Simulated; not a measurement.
Density of states of TiMo (Cmmm, a = 3.184 Å, b = 4.663 Å, c = 4.299 Å, α = 90.00°, β = 90.00°, γ = 90.00°), in states per eV and primitive cell, averaged over bins of 0.3 eV. Computed with DFT PBE, scalar-relativistic, plane waves, PAW.

Cutoff 420 eV; k points 16×16×10 on the computed 2-atom cell (Γ-centred); Gaussian smearing, width 0.10 eV; no spin polarisation.

The cell is relaxed at this level. The states (both spins) are summed by tetrahedra on a 24×24×15 mesh at the self-consistent density. Energies are bin centres; the table starts no lower than −8 eV and ends at 6 eV, or lower where the solved bands end.

It is a metal at this level.

```csv
E − E_F (eV),total,Ti 3d,Mo 4d,Ti 4s,Mo 5s
-6.10,0.06,0.00,0.00,0.03,0.02
-5.80,0.10,0.00,0.00,0.05,0.04
-5.50,0.14,0.00,0.00,0.06,0.06
-5.20,0.18,0.00,0.00,0.08,0.08
-4.90,0.23,0.00,0.01,0.09,0.09
-4.60,0.29,0.01,0.02,0.11,0.12
-4.30,0.35,0.01,0.04,0.12,0.14
-4.00,0.51,0.04,0.12,0.15,0.16
-3.70,1.29,0.19,0.58,0.26,0.22
-3.40,2.08,0.34,1.12,0.31,0.23
-3.10,2.57,0.50,1.53,0.29,0.19
-2.80,2.70,0.59,1.71,0.18,0.15
-2.50,2.26,0.59,1.39,0.09,0.14
-2.20,1.51,0.45,0.91,0.04,0.07
-1.90,1.88,0.58,1.18,0.03,0.06
-1.60,3.91,1.16,2.53,0.04,0.09
-1.30,2.49,0.79,1.54,0.03,0.06
-1.00,3.48,1.28,1.88,0.06,0.13
-0.70,2.87,1.02,1.52,0.08,0.13
-0.40,2.49,1.06,1.12,0.09,0.11
-0.10,2.26,1.19,0.76,0.10,0.07
0.20,2.73,1.65,0.67,0.15,0.07
0.50,1.57,0.86,0.44,0.08,0.05
0.80,1.02,0.50,0.34,0.04,0.03
1.10,1.14,0.52,0.48,0.03,0.02
1.40,1.41,0.66,0.65,0.02,0.01
1.70,2.14,1.06,0.98,0.03,0.01
```

The columns after the total are the main Löwdin projections on the occupied valence shells of the potentials; 3 others are left out. The rest of the total lies in those, in shells that are empty in the free atom, which aren't projected, and between the atoms.

Whether TiMo exists in this form wasn't checked.

Cost: 1 run of about 0.66 core-minutes, on Arm Neoverse V2 (shared hosts).